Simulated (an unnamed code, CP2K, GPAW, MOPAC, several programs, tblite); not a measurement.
# HfS3 from cheap methods to r2SCAN

Aim: run HfS3 through methods of unlike cost and see what each gets.

Computed with MOPAC, tblite, CP2K, the unnamed code (versions at each run) (no spin polarisation, static lattice; gaps from single points on the cell relaxed beforehand with r²SCAN+rVV10, unless a step's input says otherwise).

### 1 The starting structure

Symmetry: P2_1/m, No. 11, monoclinic system. The conventional cell has a = 5.104 Å, b = 3.597 Å, c = 8.985 Å, α = 90.00°, β = 97.43°, γ = 90.00°. Hf (site symmetry m) is surrounded by 8 S at 2.58 to 2.71 Å. S (site symmetry m) is surrounded by 1 S at 2.08 Å and 2 Hf at 2.60 Å. Around S (site symmetry m) lie 4 Hf at 2.58 to 2.71 Å. Around S (site symmetry m) lie 1 S at 2.08 Å and 2 Hf at 2.59 Å.

As a file:

```cif
data_structure
_symmetry_space_group_name_H-M 'P 1'
_symmetry_Int_Tables_number 1
_cell_length_a 5.1036
_cell_length_b 3.5972
_cell_length_c 8.9846
_cell_angle_alpha 90.000
_cell_angle_beta 97.435
_cell_angle_gamma 90.000
_cell_volume 163.56
loop_
_atom_site_label
_atom_site_type_symbol
_atom_site_fract_x
_atom_site_fract_y
_atom_site_fract_z
_atom_site_occupancy
Hf1 Hf 0.28505 0.75000 0.65473 1
Hf2 Hf 0.71495 0.25000 0.34527 1
S1 S 0.87675 0.75000 0.16991 1
S2 S 0.12325 0.25000 0.83009 1
S3 S 0.23768 0.25000 0.44668 1
S4 S 0.76232 0.75000 0.55332 1
S5 S 0.53020 0.25000 0.82764 1
S6 S 0.46980 0.75000 0.17236 1
```

The structure type (database structure) is imposed and need not be the compound's stable one.

**Question.** The methods are PM7, GFN1-xTB (tblite), GFN2-xTB (tblite), PBE/DZVP, PBE/SZV, coarse PBE, PBE, r2SCAN. What gap does r2SCAN give on this cell, and which other methods (full PBE left aside) come nearest to r2SCAN and farthest in gap?

| quantity | value |
| --- | --- |
| r2SCAN | gap 1.45 eV |
| gap: nearest and farthest of the other methods | GFN1-xTB (tblite) (-0.14 eV), GFN2-xTB (tblite) (-0.65 eV) |

For the gap, of the 5 methods compared (full PBE left aside), GFN1-xTB (tblite) comes nearest to r2SCAN and GFN2-xTB (tblite) is farthest. A minimal basis or a coarse cutoff and mesh shifts results by its own error, so closeness to r2SCAN can be chance. Cluster runs see only the k-points that fold onto the zone centre, so their gaps can miss the band edges. PM7 ended in an unphysical state and is left out of the comparison. No r2SCAN modulus is at hand, so moduli aren't ranked. CPU times: 2.8 min (r2SCAN). r2SCAN is a yardstick, not the truth: it usually gives gaps below the measured ones. Spin-orbit coupling is left out throughout.

Hardware for the timed runs behind this: 1 to 2 threads of Arm Neoverse N1. The hosts were shared, and the unnamed code was a development build.
